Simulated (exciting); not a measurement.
SnS2 (Berndtite-2T) under changes of volume

One of the cells (22.432 Å³/atom); the others are scaled copies at fixed shape and fractional positions:

```
Sn S
1.0
     3.63900    0.00000    0.00000
    -1.81950    3.15147    0.00000
     0.00000    0.00000    5.86800
Sn S
1 2
Direct
  0.00000 0.00000 0.00000
  0.66667 0.33333 0.75000
  0.33333 0.66667 0.25000
```

```yaml
Program: exciting sodium
Functional: revPBE
Potentials_or_basis: all-electron LAPW+lo, shipped species files, valence relativity iora*
rgkmax: 7.5
k_mesh: 4 × 4 × 3
Occupations: gaussian, width 0.0272 eV
Spin: no spin polarisation
```

```tsv
volume (Å³/atom)	energy over the lowest point (meV/atom)	gap on the mesh (eV)
21.086	105.70	1.62
21.535	73.99	1.58
21.983	48.37	1.54
22.432	28.90	1.50
22.880	?	?
23.329	5.04	1.42
23.778	0.00	1.38
```

Problem. What does the run at 22.880 Å³/atom give?

Solution. Energy over the lowest point 14.50 meV/atom; gap on the mesh 1.46 eV.

Worked out: A Birch-Murnaghan fit of order 3 (a polynomial in V^(-2/3)) to the other rows has its minimum at 24.11 Å³/atom, just outside them, with B0 = V·E''(V) = 73 GPa and B' = 3.7 at fixed shape and positions, which overstates the stiffness. It gives 14.53 meV/atom at 22.880 Å³/atom, against the run's 14.50. A straight line through the other rows of the gap, of slope -2 eV per unit of ln V, gives 1.46 eV, against the run's 1.46.

Energies are extrapolated to zero smearing.

Caveats: all runs use coarse meshes; spin-orbit coupling is left out, which moves the levels of the heavy elements; an odd mesh through Γ misses points on the zone boundary, where band edges often lie; this functional lacks dispersion, which binds the layers, so the pressure and a relaxed spacing across them are unreliable.

Timing: 7 timed runs behind this (revPBE equation of state; inputs of 3 atoms) took 57 to 69 s of wall time each (median 62 s), on one thread of Arm Neoverse V2. Launch command: `OMP_NUM_THREADS=1 exciting_smp`. The hosts were shared, so the times are rough.
